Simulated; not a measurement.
# SnSe2 (P-3m1): a series of runs, part 2 of 2

Earlier steps stand in the parts before.

## Step 5: Single point, PBEsol, 25.73 Å³/atom

input.yaml reads:

```yaml
crystal:
  lattice:
    - [3.811, 0.0, 0.0]
    - [-1.9055, 3.3004228138, 0.0]
    - [0.0, 0.0, 6.136]
  atoms:
    - { symbol: Sn, position: [0.0, 0.0, 0.0] }
    - { symbol: Se, position: [0.6666666667, 0.3333333333, 0.751] }
    - { symbol: Se, position: [0.3333333333, 0.6666666667, 0.249] }
kpoints:
  mp_grid: { grid: [8, 8, 5] }
scf:
  occupations: { method: fermi_dirac, width: 0.05 }
hamiltonian:
  xc: pbesol
  pseudopotentials: { kind: all_electron, lapw: { basis_error: 0.001 } }
output:
  forces: true
  stress: true
  eigenvalues: true
```

On the command line:

```console
$ dft run input.yaml --threads 2 --pin off --max-ram 8192MiB --backend cpu --events-out ev --progress --plain --runs-dir out
```

Run time: 16 s. Hardware: 2 threads of Arm Neoverse V2, shared host; peak memory 0.45 GiB.

It converged, with:

| Item | Value |
| --- | --- |
| Free energy | -300177.6393 eV |
| Pressure | 2.5 GPa |
| Largest force | 0.599 eV/Å |
| Band gap on the k mesh | 0.74 eV, indirect (least direct gap 1.01 eV) |

Caveat: spin-orbit coupling is left out, which moves the levels of the heavy elements; an odd mesh through Γ misses points on the zone boundary, where band edges often lie; this functional lacks dispersion, which binds the layers, so the pressure and a relaxed spacing across them are unreliable.

## Step 6: Single point, PBEsol, 26.24 Å³/atom (volume scaled by 1.02)

input.yaml: that of step 5 with these lines changed.

```diff
@@ -2,5 +2,5 @@
   lattice:
-    - [3.811, 0.0, 0.0]
-    - [-1.9055, 3.3004228138, 0.0]
-    - [0.0, 0.0, 6.136]
+    - [3.8362391461, 0.0, 0.0]
+    - [-1.9181195731, 3.3222805555, 0.0]
+    - [0.0, 0.0, 6.1766369459]
   atoms:
```

Potentials or basis: all-electron LAPW, scalar-relativistic.

On the command line:

```console
$ dft run input.yaml --threads 2 --pin off --max-ram 8192MiB --backend cpu --events-out ev --progress --plain --runs-dir out
```

Run time: 15 s. Hardware: 2 threads of Arm Neoverse V2, shared host; peak memory 0.44 GiB.

It converged, with:

```
Free energy            : -300177.6563 eV
Pressure               : 1.1 GPa
Largest force          : 0.408 eV/Å
Band gap on the k mesh : 0.72 eV, indirect (least direct gap 0.93 eV)
```

Caveat: spin-orbit coupling is left out, which moves the levels of the heavy elements; an odd mesh through Γ misses points on the zone boundary, where band edges often lie; this functional lacks dispersion, which binds the layers, so the pressure and a relaxed spacing across them are unreliable.

## Step 7: Single point, PBEsol, 26.76 Å³/atom (volume scaled by 1.04)

input.yaml: that of step 6 with these lines changed.

```diff
@@ -2,5 +2,5 @@
   lattice:
-    - [3.8362391461, 0.0, 0.0]
-    - [-1.9181195731, 3.3222805555, 0.0]
-    - [0.0, 0.0, 6.1766369459]
+    - [3.861150488, 0.0, 0.0]
+    - [-1.930575244, 3.3438544104, 0.0]
+    - [0.0, 0.0, 6.2167461018]
   atoms:
```

On the command line:

```console
$ dft run input.yaml --threads 2 --pin off --max-ram 8192MiB --backend cpu --events-out ev --progress --plain --runs-dir out
```

Run time: 15 s. Hardware: 2 threads of Arm Neoverse V2, shared host; peak memory 0.44 GiB.

The run converged. Its results:

```
Free energy            : -300177.6601 eV
Pressure               : -0.2 GPa
Largest force          : 0.232 eV/Å
Band gap on the k mesh : 0.69 eV, indirect (least direct gap 0.86 eV)
```

Caveat: spin-orbit coupling is left out, which moves the levels of the heavy elements; an odd mesh through Γ misses points on the zone boundary, where band edges often lie; this functional lacks dispersion, which binds the layers, so the pressure and a relaxed spacing across them are unreliable.

## Step 8: Single point, PBEsol, 27.27 Å³/atom (volume scaled by 1.06)

input.yaml: that of step 7 with these lines changed.

```diff
@@ -2,5 +2,5 @@
   lattice:
-    - [3.861150488, 0.0, 0.0]
-    - [-1.930575244, 3.3438544104, 0.0]
-    - [0.0, 0.0, 6.2167461018]
+    - [3.8857444663, 0.0, 0.0]
+    - [-1.9428722331, 3.3651534204, 0.0]
+    - [0.0, 0.0, 6.2563442784]
   atoms:
```

On the command line:

```console
$ dft run input.yaml --threads 2 --pin off --max-ram 8192MiB --backend cpu --events-out ev --progress --plain --runs-dir out
```

Wall time 14 s (2 threads of Arm Neoverse V2, shared host); peak memory 0.44 GiB.

Results (log left out):

```
Free energy            : -300177.6521 eV
Pressure               : -1.4 GPa
Largest force          : 0.069 eV/Å
Band gap on the k mesh : 0.66 eV, indirect (least direct gap 0.79 eV)
```

Caveat: spin-orbit coupling is left out, which moves the levels of the heavy elements; an odd mesh through Γ misses points on the zone boundary, where band edges often lie; this functional lacks dispersion, which binds the layers, so the pressure and a relaxed spacing across them are unreliable.

## Step 9: Band structure, PBEsol

input.yaml reads:

```yaml
crystal:
  lattice:
    - [3.811, 0.0, 0.0]
    - [-1.9055, 3.3004228138, 0.0]
    - [0.0, 0.0, 6.136]
  atoms:
    - { symbol: Sn, position: [0.0, 0.0, 0.0] }
    - { symbol: Se, position: [0.6666666667, 0.3333333333, 0.751] }
    - { symbol: Se, position: [0.3333333333, 0.6666666667, 0.249] }
kpoints:
  mp_grid: { grid: [8, 8, 5] }
  band_path:
    path:
      - [0.0, 0.0, 0.0]
      - [0.5, 0.0, 0.0]
      - [0.3333333333, 0.3333333333, 0.0]
      - [0.0, 0.0, 0.0]
      - [0.0, 0.0, 0.5]
      - [0.5, 0.0, 0.5]
      - [0.3333333333, 0.3333333333, 0.5]
      - [0.0, 0.0, 0.5]
    npoints: 12
scf:
  occupations: { method: fermi_dirac, width: 0.05 }
hamiltonian:
  xc: pbesol
  pseudopotentials: { kind: all_electron, lapw: { basis_error: 0.002 } }
output:
  forces: true
  stress: true
  eigenvalues: true
```

Potentials or basis: all-electron LAPW, scalar-relativistic.

On the command line:

```console
$ dft run input.yaml --threads 2 --pin off --max-ram 8192MiB --backend cpu --events-out ev --progress --plain --runs-dir out
```

The program printed:

```text
Warning: RAYON_NUM_THREADS=2 ignored (pool sized by the plan → 2); use --threads N
[... 63 lines left out ...]
  k-point 1: bands = ["-197.3086", "-197.3086", "-136.9884", "-136.9884", "-136.9884", "-136.9884", "-136.9439", "-136.9439", "-119.5570", "-75.3995", "-75.3995", "-75.3961", "-37.4328", "-37.4328", "-37.4327", "-37.4327", "-37.3998", "-37.3998", "-37.3993", "-37.3993", "-37.3868", "-37.3866", "-11.7824", "-11.7824", "-11.7415", "-11.7265", "-11.7265", "-4.5664", "-2.9438", "3.5697", "8.5130", "8.6691", "8.6691", "9.0801", "9.0801", "11.1013", "12.2589", "13.8999", "13.8999", "17.6829", "18.0751", "18.0751"]
  k-point 2: bands = ["-197.3086", "-197.3086", "-136.9884", "-136.9884", "-136.9884", "-136.9884", "-136.9439", "-136.9439", "-119.5570", "-75.3995", "-75.3995", "-75.3961", "-37.4328", "-37.4328", "-37.4327", "-37.4327", "-37.3997", "-37.3997", "-37.3994", "-37.3994", "-37.3868", "-37.3867", "-11.7824", "-11.7824", "-11.7415", "-11.7265", "-11.7265", "-4.4662", "-3.1372", "4.1096", "7.5039", "8.6240", "8.6240", "9.1616", "9.1616", "11.7143", "12.2359", "13.7494", "13.7494", "17.5365", "17.7868", "17.7868"]
  k-point 39: bands = ["-197.3086", "-197.3086", "-136.9884", "-136.9884", "-136.9884", "-136.9884", "-136.9439", "-136.9439", "-119.5570", "-75.3997", "-75.3997", "-75.3961", "-37.4325", "-37.4325", "-37.4323", "-37.4323", "-37.3998", "-37.3997", "-37.3997", "-37.3995", "-37.3864", "-37.3863", "-11.8188", "-11.7901", "-11.7324", "-11.7156", "-11.7063", "-2.5955", "-2.3987", "1.9650", "4.9787", "5.3409", "6.0467", "8.7457", "9.0230", "11.6481", "14.1603", "14.3895", "15.6403", "16.7231", "17.7072", "19.0046"]
```

bands.tsv:

```text
[... 98 lines left out ...]
5.713140	-207.107370	-207.107370	-146.787169	-146.787169	-146.787169	-146.787169	-146.742626	-146.742625	-129.355710	-85.198249	-85.198249	-85.194823	-47.231501	-47.231501	-47.231478	-47.231478	-47.198397	-47.198397	-47.198174	-47.198174	-47.185495	-47.185431	-21.581142	-21.581142	-21.540202	-21.525197	-21.525197	-14.245237	-12.970899	-5.576091	-2.467437	-1.181217	-1.181217	-0.624356	-0.624356	2.011411	2.420912	3.925785	3.925785	7.667803	7.946205	7.946205
```

Run time: 11 s. Hardware: 2 threads of Intel Xeon 6975P-C (Granite Rapids), shared host; peak memory 0.45 GiB.

What came out:

```yaml
Free_energy: -300177.6383 eV
Pressure: 2.5 GPa
Largest_force: 0.598 eV/Å
Band_gap_on_the_k_mesh: 0.74 eV, indirect (least direct gap 1.01 eV)
Band_gap_along_the_path: 0.77 eV, indirect (least direct gap 1.01 eV)
```

Forces in eV/Å, atoms in the order of the input:
```
Sn   0.000  0.000  0.000
Se   0.000  0.000 -0.598
Se   0.000  0.000  0.598
```

Levels at the corners of the path, in eV from the valence-band top:
```
point  band 31  band 32  band 33  band 34  band 35  band 36  band 37  band 38  band 39  band 40
    Γ    -0.74    -0.74    -0.43    -0.43    -0.05     0.97     2.80     4.55     4.55     8.00
    M    -4.56    -2.98    -2.74    -1.27    -0.34     1.06     3.66     5.30     5.40     7.18
    K    -3.79    -3.79    -3.41    -1.59    -1.59     1.33     6.57     6.57     7.14     7.26
    Γ    -0.74    -0.74    -0.43    -0.43    -0.05     0.97     2.80     4.55     4.55     8.00
    A    -2.12    -0.83    -0.83    -0.27    -0.27     2.36     2.77     4.28     4.28     8.02
    L    -5.01    -2.57    -2.05    -0.89    -0.74     0.77     4.12     4.72     5.71     6.27
    H    -4.30    -4.30    -3.80    -0.41    -0.41     2.48     4.62     4.62     6.14     8.06
    A    -2.12    -0.83    -0.83    -0.27    -0.27     2.36     2.77     4.28     4.28     8.02
```

Caveat: spin-orbit coupling is left out, which moves the levels of the heavy elements; this functional lacks dispersion, which binds the layers, so the pressure and a relaxed spacing across them are unreliable.

## Step 10: The reference run

An earlier run on the cell as given: functional PBEsol; potentials or basis all-electron LAPW, scalar-relativistic; cutoff 260 eV (chosen from the basis error); basis error allowed 0.001 eV/atom; k mesh 8 × 8 × 5; occupations fermi-dirac, width 0.05 eV; no spin polarisation.

* Pressure: 2.5 GPa
* Largest force: 0.599 eV/Å
* Band gap on the k mesh: 0.74 eV, indirect (least direct gap 1.01 eV)
* Loewdin charges: Sn +0.56; Se -0.21 e
